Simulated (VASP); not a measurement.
The system is CaFe2As2.

```
CELL_PARAMETERS angstrom
0.00000 2.74760 5.90119
2.74400 0.00000 5.90119
2.74400 2.74760 0.00000
ATOMIC_POSITIONS crystal
Ca 0.50000 0.50000 0.50000
Fe 0.25000 0.25000 0.25000
Fe 0.75000 0.75000 0.75000
As 0.87624 0.87624 0.12376
As 0.12376 0.12376 0.87624
```

The cell is a database's computed one.

Base run:

- Program: VASP 6.6.1
- Functional: PBEsol
- Potentials or basis: VASP PAW PBE potentials, release 64 (Ca_sv, Fe, As)
- Cutoff: 700 eV
- k mesh: 9 × 9 × 9
- Occupations: fermi-dirac, width 0.05 eV
- Spin: collinear spin, ferromagnetic start
- Starting moments: [0.0, 2.5, 2.5, 0.0, 0.0] μB

Its results: band gap on the k mesh none (metal or under the smearing width); pressure -5.3 GPa; net moment 4.88 μB per cell; site moments Ca +0.03; Fe +2.39; As -0.03 μB; largest force 0.585 eV/Å.

Question: The run is repeated on the same cell with these changes: functional from PBEsol to r2SCAN; cutoff from 700 eV to 520 eV. What comes out?

Answer: Band gap on the k mesh none (metal or under the smearing width); pressure 0.0 GPa; net moment 5.70 μB per cell; site moments Ca +0.03; Fe +2.83; As -0.01 μB; largest force 0.034 eV/Å.

Caveats: the PAW data sets were made with another functional, which shifts forces and pressure a little; only a ferromagnetic start was run, and an antiferromagnetic order may lie lower in energy.

Run times: of two timed runs behind this (inputs of 5 atoms), the shorter needed 25 min of wall time and the longer 39 min, on one MPI rank of Intel Xeon Platinum 8488C (Sapphire Rapids). Launch command: `mpirun -np 1 vasp_std > vasp.out`. The hosts were shared with other jobs, which can slow a run.
